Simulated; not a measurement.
## Cs: the effect of target pressure

Crystal: Cs.

```
Cs
1.0
    -2.75008    2.75008    4.09724
     2.75008   -2.75008    4.09724
     2.75008    2.75008   -4.09724
Cs
1
Cartesian
  0.0000 0.0000 0.0000
```

This isn't the form of Cs at room conditions, which is bcc.

Alike in all runs:

* Program: an electronic-structure code
* Task: relaxation of cell and atoms
* Functional: PBEsol
* Potentials or basis: built-in PAW
* Cutoff: 420 eV (not typed: the program's choice for these potentials)
* k mesh: 7 × 7 × 7
* Occupations: fermi-dirac, width 0.05 eV
* Spin: no spin polarisation

Each run relaxes the cell or the atoms first.

Problem. One run gave: relaxed volume 31.81 Å³/atom. Which target pressure did it use?
A. 5 GPa
B. 30 GPa
C. 2 GPa
D. 10 GPa
E. 20 GPa

Solution. D.

| target pressure | relaxed volume (Å³/atom) |
| --- | --- |
| 0 GPa | 108.77 |
| 2 GPa | 67.69 |
| 5 GPa | 44.66 |
| 10 GPa | 31.81 |
| 20 GPa | 26.72 |
| 30 GPa | 24.53 |

Caveats: the plane-wave basis is chosen anew once the cell has moved, so the energies of steps on either side of that aren't comparable; the PAW data sets come from PBE, with cores solved anew for the run's functional, which leaves a small shift of forces and pressure; the volume moved by over 15 % (some runs).

Timing: 6 timed runs behind this (PBEsol cell relaxation) took 12 to 32 s of wall time each (median 21 s), on 2 threads of Arm Neoverse V1. Launch command: `dft run input.yaml --threads 2 --pin off --max-ram 5632MiB --backend cpu --events-out ev --progress --plain --runs-dir out`. The hosts were shared, and the program was a development build.
